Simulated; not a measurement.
A vibration from a frozen displacement in YTe

The calculation used DFT PBEsol, scalar-relativistic, plane waves, PAW. Settings: plane waves to 420 eV, k-mesh 14×14×14 (Γ-centred), Gaussian smearing 0.15 eV. Spin–orbit coupling is left out, which matters for the heavy elements here. No spin polarisation. Energies are free energies at this smearing, counted from the undisturbed cell; pressure is positive in compression.

The starting cell (as given, not relaxed at this level; it stands at -0.5 GPa, and it needn't be the usual structure):

```
CELL_PARAMETERS angstrom
0.00000 3.04750 3.04750
3.04750 0.00000 3.04750
3.04750 3.04750 0.00000
ATOMIC_POSITIONS crystal
Y 0.00000 0.00000 0.00000
Te 0.50000 0.50000 0.50000
```

Every Te atom is moved by x along the Cartesian unit vector (0.000, -0.707, -0.707); the cell and all other atoms stay fixed. The cell's volume is 56.61 Å³; the moved atoms weigh 127.600 u together and the others 88.906 u. Some rows repeat others by symmetry and weren't run.

```
  x (Å)  ΔE (meV/cell) total force on the moved atoms along the move (eV/Å) pressure (GPa)
-0.2000         117.95                                                1.1881          0.6247
-0.1750          90.15                                                1.0361          0.3679
-0.1500          66.14                                                0.8854          0.1444
-0.1250          45.87                                                0.7360         -0.0453
-0.1000          29.33                                                0.5876         -0.2012
-0.0750          16.48                                                0.4400         -0.3227
-0.0500           7.32                                                0.2930         -0.4096
-0.0250           1.83                                                0.1464         -0.4619
 0.0000           0.00                                                0.0000         -0.4794
 0.0250           1.83                                               -0.1464         -0.4619
 0.0500           7.32                                               -0.2930         -0.4096
 0.0750          16.48                                               -0.4400         -0.3227
 0.1000          29.33                                               -0.5876         -0.2012
 0.1250          45.87                                               -0.7360         -0.0453
 0.1500          66.14                                               -0.8854          0.1444
 0.1750          90.15                                               -1.0361          0.3679
 0.2000         117.95                                               -1.1881          0.6247
```

**Question.** What frequency belongs to this motion?

**Answer.** The force constant is k = −dF/dx = 5.855 eV/Å², from the parabola through x = -0.0250, 0 and 0.0250. In every cell the moved atoms swing against the rest, so the mass is μ = m₁m₂/(m₁ + m₂) = 52.398 u, and ν̃ = 521.5 cm⁻¹ × √(|k|/μ) = 174 cm⁻¹. To first order in x, and within 1 %, the force on every atom lies along the move and, within each of the two groups, in proportion to the atom's mass, so this is itself a mode at the zone centre of this cell.

**Question.** How far does the harmonic law reach?

**Answer.** At x = -0.200 Å, kx²/2 = 117.10 meV against the computed 117.95 meV (+0.7 %): the well is still close to harmonic there.

**Question.** The pressure changes with x². What does that say about the frequency under compression?

**Answer.** With E = k(V)x²/2, k ∝ V^(−2γ) and x scaling with the cell as V^(1/3), P − P0 = −∂E/∂V = (2γ − 2/3) ΔE/V. At x = 0.0500 Å, V(P − P0) = 56.61 × 0.06974 / 160.2 eV = 24.64 meV and ΔE = 7.32 meV, so γ = 1/3 + V(P − P0)/(2ΔE) = 2.02. This is the Grüneisen parameter of the motion under uniform scaling of the cell: shrinking the cell evenly by 1 % in volume raises the frequency by about 2.02 %.

In a metal these slopes depend on the k mesh and the smearing.

Timing: 9 of the runs behind this (PBEsol single point; inputs of 2 atoms) took 5.9 to 90 s of wall time each (median 59 s), on one thread of Arm Neoverse N1 or Arm Neoverse V2. Launch command: `dft run input.yaml --threads 1 --pin off --max-ram 2560MiB --backend cpu --events-out ev --progress --plain --runs-dir out`. The hosts were shared with other jobs. The program was a development build.
